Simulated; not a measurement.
# Ga3Pt2 (P-3m1): electronic heat capacity and spin susceptibility from the density of states

Method: DFT PBEsol, scalar-relativistic, plane waves, PAW.

Cutoff 420 eV; k points 12×12×8 on the computed 5-atom cell (Γ-centred); Gaussian smearing, width 0.10 eV; no spin polarisation.

Relaxed cell: P-3m1, a = 4.241 Å, b = 4.241 Å, c = 5.223 Å, α = 90.00°, β = 90.00°, γ = 120.00°, 5 atoms in the primitive cell. Whether it is the stable form of this composition wasn't checked.

The density of states at the Fermi level is 0.945 states/eV in the cell of 5 atoms (1 formula unit; both spins, tetrahedra on a 18×18×12 mesh). Averaged over bins of 0.1 eV the density runs from 0.9 to 1.7 states/eV within 0.2 eV of the Fermi level, so the figure hangs on the exact place of that level.

Question: What Sommerfeld coefficient and Pauli susceptibility does this give?

Answer: Per formula unit N(E_F) = 0.945 states/eV. γ = (π²/3) k_B² N(E_F) N_A = 2.357 mJ/(mol K²) per state/eV, so γ = 2.2 mJ/(mol K²), a mole of formula units. χ_P = μ_B² N(E_F) N_A = 3.23×10⁻⁵ emu/mol per state/eV gives 3.1×10⁻⁵ emu/mol. This is the bare band result: a measured γ of the same phase is as a rule larger by a factor 1 + λ from phonons and spin fluctuations, the spin part of χ is larger by the Stoner factor, and a measured χ also holds orbital and core terms. N(E_F) at one energy is sensitive to the mesh where the density of states has sharp peaks.

Spin-orbit coupling is left out, which matters for the bands of heavy elements.

Cost: 1 run of about 2.3 core-minutes, on Arm Neoverse V2 (shared hosts).